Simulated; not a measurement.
Space group Pm-3m (No. 221). a = 4.156 Å, b = 4.156 Å, c = 4.156 Å, α = 90.00°, β = 90.00°, γ = 90.00°
```tsv
atom	site	symmetry	x	y	z
Cd	1a	m-3m	0.0000	0.0000	0.0000
Ag	3c	4/mm.m	0.0000	0.5000	0.5000
```

Equation of state of this CdAg3 structure (not necessarily the ground state), with shape and atoms relaxed at each volume where symmetry leaves them free. It has no gap at any of these volumes. Theory: DFT r2SCAN, scalar-relativistic, plane waves, PAW.

Settings: cutoff 500 eV, Γ-centred mesh 10×10×10 on the computed 4-atom cell, Gaussian smearing of 0.10 eV; no spin polarisation.

```
V (Å³/atom) E − E(largest V) (meV/atom) P (GPa)
     16.865                         5.08     7.09
     17.403                       -11.98     3.19
     17.941                       -17.13     0.00
     18.479                       -12.54    -2.61
     19.017                         0.00    -4.74
```

Question: Fit a third-order Birch–Murnaghan equation to E(V).

Answer: V0 = 17.94 Å³/atom, B0 = 96 GPa, B0' = 5.7.

Wall times with 4 atoms in the input, where recorded: r2SCAN single point (4 runs), 9.2 to 11 s each; r2SCAN cell relaxation, 42 s. They ran on one thread (processor not recorded). Each time covers all that its run computed. The program was a development build.
